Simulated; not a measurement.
CsI:

```
Cs I
1.0
     0.00000    3.90508    3.90508
     3.90508    0.00000    3.90508
     3.90508    3.90508    0.00000
Cs I
1 1
Direct
  0.00000 0.00000 0.00000
  0.50000 0.50000 0.50000
```

The cell comes from a database or a generator and needn't be the stable form of this composition.

Base run:

```yaml
Program: an electronic-structure code
Functional: PBEsol
Dispersion: D3(BJ)
Potentials_or_basis: built-in PAW
Cutoff: 420 eV
Density_cutoff: 1680 eV
k_mesh: 6 × 6 × 6
Occupations: fermi-dirac, width 0.02 eV
Spin: no spin polarisation
```

Its results: band gap on the k mesh 3.79 eV, direct; pressure -1.2 GPa.

Question: The run is repeated on the same cell with these changes: dispersion from D3(BJ) to none; occupations from fermi-dirac, width 0.02 eV to gaussian, width 0.05 eV. What comes out?

Answer: Band gap on the k mesh 3.79 eV, direct; pressure -0.6 GPa.

Caveats: spin-orbit coupling is left out, which moves the levels of the heavy elements; the PAW data sets come from PBE, with cores solved anew for the run's functional, which leaves a small shift of forces and pressure.

A k mesh can miss the band edges.

Not every run made on this cell is shown here.

Wall times with 2 atoms in the input: PBEsol single point, 2.3 s; PBEsol+D3(BJ) single point, 2.3 s. They ran on one thread of Intel Xeon at 2.3 GHz. The times give a sense of scale, and aren't a controlled comparison. The hosts were shared, so the times are rough. The program was a development build.
